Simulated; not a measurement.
Crystal: SnS.

```
Sn S
1.0
     0.00000    3.26514    3.26514
     3.26514    0.00000    3.26514
     3.26514    3.26514    0.00000
Sn S
1 1
Direct
  0.00000 0.00000 0.00000
  0.25000 0.25000 0.25000
```

Measurements of this composition are mostly on another form, of space group No. 62.

| Item | Value |
| --- | --- |
| Program | unnamed code |
| Task | relaxation of cell and atoms |
| Functional | RPBE |
| Dispersion | D3(BJ) |
| Potentials or basis | built-in PAW |
| Cutoff | 420 eV (not typed: the program's choice for these potentials) |
| k mesh | 7 × 7 × 7 |
| Occupations | fermi-dirac, width 0.05 eV |
| Spin | no spin polarisation |

At the start: volume 34.81 Å³/atom.

Q: How do energy, volume and symmetry change on relaxing?

A: It ends after 5 steps and the volume is 34.06 Å³/atom (-2.1 %); space group F-43m (No. 216, to 0.05 Å).

The path:
| step | energy change (eV) | largest force (eV/Å) | volume (Å³) |
| --- | --- | --- | --- |
| 1 | 0.0000 | 0.0000 | 69.62 |
| 2 | -0.0069 | 0.0000 | 67.31 |
| 3 | -0.0088 | 0.0000 | 67.94 |
| 4 | -0.0089 | 0.0000 | 68.13 |
| 5 | -0.0087 | 0.0000 | 68.13 |

Final structure:
```
Sn S
1.0
     0.00000    3.24166    3.24166
     3.24166    0.00000    3.24166
     3.24166    3.24166    0.00000
Sn S
1 1
Cartesian
  0.0000 0.0000 0.0000
  1.6208 1.6208 1.6208
```

Caveat: the plane-wave basis is chosen anew once the cell has moved, so the energies of steps on either side of that aren't comparable; the PAW data sets come from PBE, with cores solved anew for the run's functional, which leaves a small shift of forces and pressure.

Time and hardware: the RPBE+D3(BJ) cell relaxation behind this (2 atoms in its input) needed 18 s on 2 threads of Intel Xeon at 2.5 GHz (Skylake/Cascade Lake), with a peak memory of 0.38 GiB. Launch command: `dft run input.yaml --threads 2 --pin off --max-ram 5632MiB --backend cpu --events-out ev --progress --plain --runs-dir out`. The host was shared, and the program was a development build.
